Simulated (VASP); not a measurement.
# TiSe2 (P-3m1) in VASP: further runs

One crystal, TiSe2, is run at these levels: PBEsol, r2SCAN; tasks: single point, electron localisation function.

The COD entry that gives the cell may itself be a prediction, so a difference from it is no test against experiment.

Everything below comes from runs of VASP 6.6.1. Logs are shortened: lines on timing, memory, paths and dates and some standing lists are left out, and cuts for length are marked.

**1. The structure**

Symmetry: P-3m1, No. 164, trigonal system. The conventional cell has a = 3.536 Å, b = 3.536 Å, c = 6.004 Å, α = 90.00°, β = 90.00°, γ = 120.00°. Se (site symmetry 3m) is surrounded by 3 Ti at 2.55 Å. Around Ti (site symmetry -3m) lie 6 Se at 2.55 Å.

**2. Single point, PBEsol**

run.py

```python
from ase.calculators.vasp import Vasp
from ase.dft.bandgap import bandgap
from ase.io import read

atoms = read('TiSe2.xyz')
calc = Vasp(
    directory='calc',
    xc='pbesol',
    pp='PBE',
    setups='gw',
    prec='Accurate',
    encut=550,
    ediff=1e-07,
    ismear=0,
    sigma=0.05,
    lreal=False,
    lasph=True,
    nelm=60,
    algo='Normal',
    isif=2,
    lwave=False,
    lcharg=False,
    kpts=[9, 9, 5],
    gamma=True,
    nbands=19,
)
atoms.calc = calc

print('energy (eV):', atoms.get_potential_energy())
print('free energy (eV):', atoms.get_potential_energy(force_consistent=True))
print('forces (eV/A):')
print(atoms.get_forces())
print('stress (eV/A^3, Voigt):', atoms.get_stress())
print('Fermi level (eV):', calc.get_fermi_level())
gap, top, bottom = bandgap(calc)
print('band gap (eV):', gap, 'from (spin, k, band)', top, 'to', bottom)
```

TiSe2.xyz

```xyz
3
Lattice="3.5360000000 0.0000000000 0.0000000000 -1.7680000000 3.0622658278 0.0000000000 0.0000000000 0.0000000000 6.0040000000" Properties=species:S:1:pos:R:3 pbc="T T T"
Se     1.7680000002      1.0207552758      4.4717792000
Se    -0.0000000002      2.0415105520      1.5322208000
Ti     0.0000000000      0.0000000000      0.0000000000
```

Potentials or basis: VASP PAW PBE potentials, release 64 (Se_GW, Ti_sv_GW).

Launch:

```sh
python run.py
```

What it wrote:

```text
energy (eV): -21.68993364
free energy (eV): -21.69054279
forces (eV/A):
[[ 0.          0.          0.08364425]
 [-0.          0.         -0.08364425]
 [-0.          0.          0.        ]]
stress (eV/A^3, Voigt): [ 0.0190536   0.0190536   0.01035194 -0.         -0.          0.        ]
Fermi level (eV): 4.65908731
band gap (eV): 0.0 from (spin, k, band) (None, None, None) to (None, None, None)
```

OUTCAR:

```text
ENCUT = 550.000000
   EDIFF = 1.00e-07
   GGA = PS
   PREC = Accurate
   ISIF = 2
   ISMEAR = 0
   NELM = 60
   LASPH = .TRUE.
   LREAL = .FALSE.

 ion  position               nearest neighbor table
   1  0.667  0.333  0.745-   3 2.55   3 2.55   3 2.55
   2  0.333  0.667  0.255-   3 2.55   3 2.55   3 2.55
   3  0.000  0.000  0.000-   1 2.55   2 2.55   1 2.55   2 2.55   1 2.55   2 2.55

  LATTYP: Found a hexagonal cell.
 ALAT       =     3.5360000000
 C/A-ratio  =     1.6979638009

  Lattice vectors:

 A1 = (   3.5360000000,   0.0000000000,   0.0000000000)
 A2 = (  -1.7680000000,   3.0622658278,   0.0000000000)
 A3 = (   0.0000000000,   0.0000000000,   6.0040000000)

Analysis of symmetry for initial positions (statically):
=====================================================================
 Subroutine PRICEL returns:
 Original cell was already a primitive cell.

 Routine SETGRP: Setting up the symmetry group for a
 hexagonal supercell.

 Subroutine GETGRP returns: Found 12 space group operations
 (whereof 12 operations were pure point group operations)
 out of a pool of 24 trial point group operations.

The static configuration has the point symmetry D_3d.

Analysis of symmetry for dynamics (positions and initial velocities):
=====================================================================
 Subroutine PRICEL returns:
 Original cell was already a primitive cell.

 Routine SETGRP: Setting up the symmetry group for a
 hexagonal supercell.

 Subroutine GETGRP returns: Found 12 space group operations
 (whereof 12 operations were pure point group operations)
 out of a pool of 24 trial point group operations.

The dynamic configuration has the point symmetry D_3d.

 Subroutine INISYM returns: Found 12 space group operations
 (whereof 12 operations are pure point group operations),
 and found     1 'primitive' translations

----------------------------------------------------------------------------------------

                                     Primitive cell

  volume of cell :      65.0123

  direct lattice vectors                    reciprocal lattice vectors
     3.536000000  0.000000000  0.000000000     0.282805430  0.163277791  0.000000000
    -1.768000000  3.062265828  0.000000000     0.000000000  0.326555582  0.000000000
     0.000000000  0.000000000  6.004000000     0.000000000  0.000000000  0.166555630

  length of vectors
     3.536000000  3.536000000  6.004000000     0.326555582  0.326555582  0.166555630

  position of ions in fractional coordinates (direct lattice)
     0.666666667  0.333333333  0.744800000
     0.333333333  0.666666667  0.255200000
     0.000000000  0.000000000  0.000000000

  ion indices of the primitive-cell ions
   primitive index   ion index
                 1           1
                 2           2
                 3           3

----------------------------------------------------------------------------------------

 KPOINTS: KPOINTS created by Atomic Simulation Env

Automatic generation of k-mesh.
 Grid dimensions read from file:
 generate k-points for:    9    9    5

 Generating k-lattice:

  Cartesian coordinates                     Fractional coordinates (reciprocal lattice)
     0.031422826  0.018141977  0.000000000     0.111111111  0.000000000  0.000000000
     0.000000000  0.036283954  0.000000000     0.000000000  0.111111111  0.000000000
     0.000000000  0.000000000  0.033311126     0.000000000  0.000000000  0.200000000

  Length of vectors
     0.036283954  0.036283954  0.033311126

  Shift w.r.t. Gamma in fractional coordinates (k-lattice)
     0.000000000  0.000000000  0.000000000

 Subroutine IBZKPT returns following result:
 ===========================================

 Found     50 irreducible k-points:

 Following reciprocal coordinates:
            Coordinates               Weight
  0.000000  0.000000  0.000000      1.000000
  0.111111 -0.000000  0.000000      6.000000
  0.222222  0.000000  0.000000      6.000000
  0.333333 -0.000000  0.000000      6.000000
  0.444444  0.000000  0.000000      6.000000
  0.111111  0.111111  0.000000      6.000000
[... 16 lines left out ...]
  0.222222  0.111111  0.200000     12.000000
 -0.111111  0.333333  0.200000     12.000000
 [... further k-points ...]
   k-points           NKPTS =     50   k-points in BZ     NKDIM =     50   number of bands    NBANDS=     19
   number of dos      NEDOS =    301   number of ions     NIONS =      3
   total plane-waves  NPLWV =  37632
   dimension x,y,z NGX =    28 NGY =   28 NGZ =   48
   dimension x,y,z NGXF=    56 NGYF=   56 NGZF=   96
   ions per type =               2   1
   NGX,Y,Z   is equivalent  to a cutoff of  13.16, 13.16, 13.29 a.u.
   NGXF,Y,Z  is equivalent  to a cutoff of  26.33, 26.33, 26.58 a.u.
 SYSTEM =  unknown system
   PREC   = accura    normal or accurate (medium, high low for compatibility)
   ISTART =      0    job   : 0-new  1-cont  2-samecut
   ICHARG =      2    charge: 1-file 2-atom 10-const
   ISPIN  =      1    spin polarized calculation?
   LNONCOLLINEAR =      F non collinear calculations
   LSORBIT =      F    spin-orbit coupling
   LASPH  =      T    aspherical Exc in radial PAW
   ENCUT  =  550.0 eV  40.42 Ry    6.36 a.u.   6.76  6.76 11.48*2*pi/ulx,y,z
   NELM   =     60;   NELMIN=  2; NELMDL= -5     # of ELM steps
   EDIFF  = 0.1E-06   stopping-criterion for ELM
   LREAL  =      F    real-space projection
   EDIFFG = 0.1E-05   stopping-criterion for IOM
   NSW    =      0    number of steps for IOM
   IBRION =     -1    ionic relax: 0-MD 1-quasi-New 2-CG
   NFREE  =      0    steps in history (QN), initial steepest desc. (CG)
   ISIF   =      2    stress and relaxation
   ISYM   =      2    0-nonsym 1-usesym 2-fastsym
   POTIM  = 0.5000    time-step for ionic-motion
   TEBEG  =    0.0;   TEEND  =   0.0 temperature during run
   PSTRESS=    0.0 pullay stress
   NELECT =      24.0000    total number of electrons
   NUPDOWN=      -1.0000    fix difference up-down
   EMIN   =  10.00;   EMAX   =-10.00  energy-range for DOS
   EFERMI =   0.00;   METHOD = LEGACY
   ISMEAR =     0;   SIGMA  =   0.05  broadening in eV -4-tet -1-fermi 0-gaus
   EFERMI_NEDOS =   21; number of points for ismear=-14 and -15
   IALGO  =     38    algorithm
   IMIX   =      4    mixing-type and parameters
     AMIX     =   0.40;   BMIX     =  1.00
     AMIX_MAG =   1.60;   BMIX_MAG =  1.00
  volume/ion in A,a.u.               =      21.67       146.24
  Fermi-wavevector in a.u.,A,eV,Ry     =   1.174393  2.219280 18.765127  1.379198
  Thomas-Fermi vector in A             =   2.310790
   LORBIT       =      0    0 simple, 1 ext, 2 COOP (PROOUT), +10 PAW based schemes
   GGA     = PS    functional components
   LHFCALC =     F    Hartree Fock is set to
   AEXX    =    0.0000 exact exchange contribution
   IVDW    =     0    specifies the selected vdW correction
   LEPSILON=     F    determine dielectric tensor
   LRPA    =     F    only Hartree local field effects (RPA)
 non-spin polarized calculation
 Gauss-broadening in eV      SIGMA  =   0.05
  energy-cutoff  :      550.00
  volume of cell :       65.01
 maximum number of plane-waves:      1917
 NGX is ok and might be reduce to    28
   NGX = 13   NGY = 13   NGZ = 23

 number of electron      23.9999996 magnetization

 Free energy of the ion-electron system (eV)
  ---------------------------------------------------
  ext. energy  EPLUGINS =         0.00000000
  ---------------------------------------------------
  free energy    TOTEN  =       -21.69054279 eV

  energy without entropy =      -21.68932448  energy(sigma->0) =      -21.68993364

 E-fermi :   4.6591     XC(G=0): -10.1743

 val. band max:        4.6082889504   @ k =   0.4444   0.0000   0.4000
 cond. band min:       4.6629045085   @ k =   0.0000   0.4444   0.2000
 fundamental gap:      0.0546155581
 Fermi energy:         4.6590873071

 k-point     1 :       0.0000    0.0000    0.0000
  band No.  band energies     occupation
      1     -52.6740      2.00000
      2     -29.0079      2.00000
      3     -28.9941      2.00000
      4     -28.9941      2.00000
      5      -9.3133      2.00000
      6      -7.8685      2.00000
[... 11 lines left out ...]
     18      10.1956      0.00000
     19      10.3139      0.00000
[... 485 lines left out ...]
 k-point    24 :      -0.1111    0.3333    0.2000
  band No.  band energies     occupation
      1     -52.6690      2.00000
      2     -29.0493      2.00000
      3     -29.0106      2.00000
      4     -28.9949      2.00000
      5      -8.4297      2.00000
      6      -7.7003      2.00000
[... 11 lines left out ...]
     18      11.7058      0.00000
     19      12.1127      0.00000

 [... further k-points ...]
[... 5 lines left out ...]
  --------------------------------------------------------------------------------------
  -------------------------------------------------------------------------------------
  Total       -1.2387189     -1.2387189     -0.6730035      0.0000000     -0.0000000      0.0000000
  in kB      -30.5272372    -30.5272372    -16.5856339      0.0000000     -0.0000000      0.0000000
  external PRESSURE =     -25.8800361 kB  Pullay stress =       0.0000000 kB

 VOLUME and BASIS-vectors are now :
 -----------------------------------------------------------------------------
  energy-cutoff  :      550.00
  volume of cell :       65.01
      direct lattice vectors                 reciprocal lattice vectors
     3.536000000  0.000000000  0.000000000     0.282805430  0.163277791  0.000000000
    -1.768000000  3.062265828  0.000000000     0.000000000  0.326555582  0.000000000
     0.000000000  0.000000000  6.004000000     0.000000000  0.000000000  0.166555630

 POSITION                                       TOTAL-FORCE (eV/Angst)
 -----------------------------------------------------------------------------------
      1.76800      1.02076      4.47178         0.000000      0.000000      0.083644
     -0.00000      2.04151      1.53222        -0.000000      0.000000     -0.083644
      0.00000      0.00000      0.00000        -0.000000      0.000000      0.000000
 -----------------------------------------------------------------------------------
    total drift:                                0.000000     -0.000000     -0.000000

  FREE ENERGIE OF THE ION-ELECTRON SYSTEM (eV)
  ---------------------------------------------------
  free  energy   TOTEN  =       -21.6905427864 eV

  energy  without entropy=      -21.6893244841  energy(sigma->0) =      -21.68993364
```

INCAR:

```text
ENCUT = 550.000000
SIGMA = 0.050000
EDIFF = 1.00e-07
ALGO = Normal
GGA = PS
PREC = Accurate
ISIF = 2
ISMEAR = 0
NBANDS = 19
NELM = 60
LASPH = .TRUE.
LCHARG = .FALSE.
LWAVE = .FALSE.
LREAL = .FALSE.
```

It took 44 s on 1 thread of Intel Xeon 6975P-C (Granite Rapids), shared host; peak memory 0.24 GiB.

Results:

- Free energy: -21.6905 eV
- Pressure: -2.6 GPa
- Largest force: 0.084 eV/Å
- Band gap on the k mesh: none (metal or under the smearing width)

Forces on the atoms (eV/Å):
```
Se   0.000  0.000  0.084
Se   0.000  0.000 -0.084
Ti   0.000  0.000  0.000
```

Stress tensor (GPa, compression positive):
```
-3.05  0.00  0.00
 0.00 -3.05  0.00
 0.00  0.00 -1.66
```

Caveat: the PAW data sets were made with another functional, which shifts forces and pressure a little; this functional lacks dispersion, which binds the layers, so the pressure and a relaxed spacing across them are unreliable.

[end of part 1 of 2]
